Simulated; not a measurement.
BaSi3Pt (I4mm) under several functionals

**What was measured.**

From a printed reference work, monograph, for a bulk crystal of BaSi3Pt: lattice constant a 4.4009 Å; lattice constant c 10.013 Å.

Plane-wave DFT with scalar-relativistic PAW potentials. The same structure was relaxed (cell and atoms, symmetry kept) in separate runs at each level. Whether it is the stable form of this composition wasn't checked. No spin polarisation.

How do the levels PBE, PBE+D3(BJ), PBEsol compare?

| level | cutoff (eV) | k mesh | V (Å³/atom) | a (Å) | c (Å) |
| --- | --- | --- | --- | --- | --- |
| PBE+D3(BJ) | 420 | 12×12×12 | 19.142 | 4.382 | 9.967 |
| PBEsol | 420 | 12×12×12 | 19.171 | 4.388 | 9.955 |
| PBE | 420 | 12×12×12 | 19.881 | 4.440 | 10.086 |

The usual order of volumes, PBEsol < PBE, holds here (19.171, 19.881 Å³/atom). As a rule PBEsol, built on the gradient expansion of slowly varying densities, lies between LDA and PBE; PBE's stronger gradient term for exchange weakens bonds. Adding D3 to PBE changes the volume by -3.7 %; the term is attractive, so it pulls cells in. In metals the pairwise form ignores screening by the conduction electrons and often pulls in too far.

For PBE: Measured lattice constant a of BaSi3Pt: 4.4009 Å (a printed reference work, monograph). This calculation gives 4.440 Å (+0.9 %). Against the measured lattice constant c of BaSi3Pt, 10.013 Å (a printed reference work, monograph), the calculated 10.086 Å is off by +0.7 %. The calculations are for 0 K without zero-point motion, and in metals axial ratios are sensitive to mesh and smearing.

Spin–orbit coupling is left out, which can shift energies with elements as heavy as these.

Wall times with 5 atoms in the input: PBE cell relaxation, 1.9 min; PBEsol cell relaxation, 2 min; PBE+D3(BJ) cell relaxation, 2.3 min. They ran on 2 threads of Arm Neoverse V2. Launch command: `dft run input.yaml --threads 2 --pin off --max-ram 5120MiB --backend cpu --events-out ev --progress --plain --runs-dir out`. The times give a sense of scale, and aren't a controlled comparison. The hosts were shared, so the times are rough. The program was a development build.
